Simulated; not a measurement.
# Y on a Zn site in ZnS, calculated

Computed with a plane-wave PAW code (scalar-relativistic, PAW set soft_2): PBE, collinear spin where a state has unpaired electrons to hold, 420 eV cutoff, k-mesh 2×2×2 shifted by half a step.

The relaxed host crystal (Kohn–Sham gap 2.02 eV over the whole zone):

```
Zn S
1.0
     0.00000    2.72118    2.72118
     2.72118    0.00000    2.72118
     2.72118    2.72118    0.00000
Zn S
1 1
Cartesian
  0.0000 0.0000 0.0000
  1.3606 1.3606 1.3606
```

Supercell of 32 atoms, rows of the matrix [[-1,-1,3],[-1,-1,-1],[3,-1,-1]] times the cell vectors; Y on a Zn site at (0.000, 0.000, 0.000) in fractions of the cell above. Atoms are relaxed at the host's cell; charged cells sit in a uniform background.

Distances from the Y atom (Å), by shell of the perfect crystal:

```
shell  perfect crystal  charge +1  charge 0
  4 S             2.36       2.59      2.59
```

```tsv
charge	moment of the cell (μB)	moment on Y (μB)	gap of the cell on the mesh (eV)	carriers
+1	0.00	0.00	3.48	none in the bands
0	1.00	0.16	0.00	in a band of the host or near its edge
```

On this mesh the host's own supercell has a gap of 3.59 eV.

At charge 0 a carrier lies in a band of the host or at its edge (levels aligned by the semicore states), so it isn't shown to be bound to the defect (semilocal functionals spread carriers too far and can miss a bound one), and no level is taken from that state.

No formation energy is given, since the neutral cell holds a carrier in a band.

Relaxed cell at charge +1:

```
ZnS Y_Zn charge 1
1.0
     5.4424    5.4424   -5.4424
    -5.4424   -5.4424   -5.4424
    -5.4424    5.4424    5.4424
Y Zn S
1 15 16
Direct
  0.2500 0.5000 0.2500
  0.5073 0.2462 0.2500
  0.7500 0.0000 0.2500
  0.7500 0.5000 0.7500
  0.9962 0.5000 0.5073
  0.2500 0.2462 0.5073
  0.5038 0.0111 0.5038
  0.7611 0.7538 0.5038
  0.9962 0.7573 0.2500
  0.5073 0.5000 0.9962
  0.7389 0.2427 0.9927
  0.9927 0.2427 0.7389
  0.2500 0.0000 0.7500
  0.5038 0.7538 0.7611
  0.9927 0.9889 0.9927
  0.2500 0.7573 0.9962
  0.2500 0.5000 0.9756
  0.4964 0.2490 0.9990
  0.7527 0.0027 0.0036
  0.7473 0.5000 0.5010
  0.9756 0.5000 0.2500
  0.2500 0.2256 0.2500
  0.5010 0.9973 0.2500
  0.7473 0.7510 0.2500
  0.9990 0.7464 0.9990
  0.5010 0.5000 0.7473
  0.7527 0.2536 0.7527
  0.9990 0.2490 0.4964
  0.2500 0.9973 0.5010
  0.5244 0.7744 0.5244
  0.0036 0.0027 0.7527
  0.2500 0.7510 0.7473
```

Caveats: semilocal functionals make gaps too small, which shifts levels too; small supercell, so energies and levels can be off by tenths of an eV; the atoms kept the symmetry of the start, so a distorted state could lie lower.

Cost: 6 of the runs behind this took 0.8 to 84 s of wall time each (median 6.6 s), on 8 threads of Arm Neoverse V1. Among them: PBE cell relaxation (2 atoms), 1.6 s; PBE phonon run, 6.2 s; PBE single point (32 atoms), 7 s; PBE relaxation (2 runs, 32 atoms), 24 to 84 s each. Launch command: `dft run input.yaml --threads 8 --pin off --max-ram 16384MiB --backend cpu --events-out ev --progress --plain --runs-dir out`. This isn't a like-for-like benchmark. The machines were shared with other jobs. The program was a development build.
